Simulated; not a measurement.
## Cu3Sn under changes of volume

One of the cells (14.652 Å³/atom); the others are scaled copies at fixed shape and fractional positions:

```
CELL_PARAMETERS angstrom
0.00000 3.08303 3.08303
3.08303 0.00000 3.08303
3.08303 3.08303 0.00000
ATOMIC_POSITIONS crystal
Sn 0.00000 0.00000 0.00000
Cu 0.25000 0.25000 0.25000
Cu 0.75000 0.75000 0.75000
Cu 0.50000 0.50000 0.50000
```

The cell comes from a database or a generator and needn't be the stable form of this composition.

| Item | Value |
| --- | --- |
| Program | unnamed code |
| Functional | PBE |
| Potentials or basis | built-in PAW |
| Cutoff | 420 eV (not typed: the program's choice for these potentials) |
| k mesh | 8 × 8 × 8 |
| Occupations | fermi-dirac, width 0.05 eV |
| Spin | no spin polarisation |

```tsv
volume (Å³/atom)	energy over the lowest point (meV/atom)	pressure (GPa)
13.773	21.45	8.1
14.066	?	?
14.359	2.48	2.5
14.652	0.00	0.2
14.945	1.46	-1.8
15.238	6.43	-3.6
15.531	14.48	-5.2
```

Question: What does the run at 14.066 Å³/atom give?

Answer: Energy over the lowest point 9.42 meV/atom; pressure 5.1 GPa.

Worked out: A Birch-Murnaghan fit of order 3 (a polynomial in V^(-2/3)) to the other rows has its minimum at 14.68 Å³/atom with B0 = V·E''(V) = 107 GPa and B' = 5.2. It gives 9.44 meV/atom at 14.066 Å³/atom, against the run's 9.42, and -dE/dV = 5.1 GPa, against 5.1.

Energies are extrapolated to zero smearing.

Run times: 7 timed runs behind this (PBE single point; inputs of 4 atoms) took 0.66 to 0.93 s of wall time each (median 0.67 s), on 2 threads of AMD EPYC 9R45 (Zen 5). Launch command: `dft run input.yaml --threads 2 --pin off --max-ram 5120MiB --backend cpu --events-out ev --progress --plain --runs-dir out`. The hosts were shared, so the times are rough. The program was a development build.
